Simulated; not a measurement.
PrIn:

```
Pr In
1.0
     3.89873    0.00000    0.00000
     0.00000    3.89873    0.00000
     0.00000    0.00000    3.89873
Pr In
1 1
Direct
  0.50000 0.50000 0.50000
  0.00000 0.00000 0.00000
```

The cell comes from a database or a generator and needn't be the stable form of this composition.

Alike in all runs: program unnamed; functional PBE; potentials or basis built-in PAW; cutoff 420 eV (not typed: the program's choice for these potentials); k mesh 7 × 7 × 7; occupations fermi-dirac, width 0.05 eV.

Starts and where they ended:

| start | free energy over the lowest (meV/atom) | net moment (μB) | site or absolute moments (μB) | gap |
| --- | --- | --- | --- | --- |
| collinear spin, random start of up to 1.14 μB | 0.0 | 2.72 | Pr +2.40; In +0.05 | none (metal or under the smearing width) |
| collinear spin, ferromagnetic start of up to 2 μB | 0.0 | 2.72 | Pr +2.40; In +0.05 | none (metal or under the smearing width) |
| no spin polarisation | 407.0 | - | - | none (metal or under the smearing width) |

Allowing spin polarisation gains 407 meV/atom. A still lower state may exist.

Caveats: without U or exact exchange the f levels are misplaced, which can close gaps and shift moments and volumes; the magnetic or orbital state may not be the lowest (some runs); spin-orbit coupling is left out, which moves the levels of the heavy elements (some runs).

Run times: 3 timed runs behind this (PBE single point; inputs of 2 atoms) needed 1.9 to 34 s of wall time each, on 2 threads of AMD EPYC 7R43 (Zen 3). Launch command: `dft run input.yaml --threads 2 --pin off --max-ram 5632MiB --backend cpu --events-out ev --progress --plain --runs-dir out`. The hosts were shared, so the times are rough. The program was a development build.
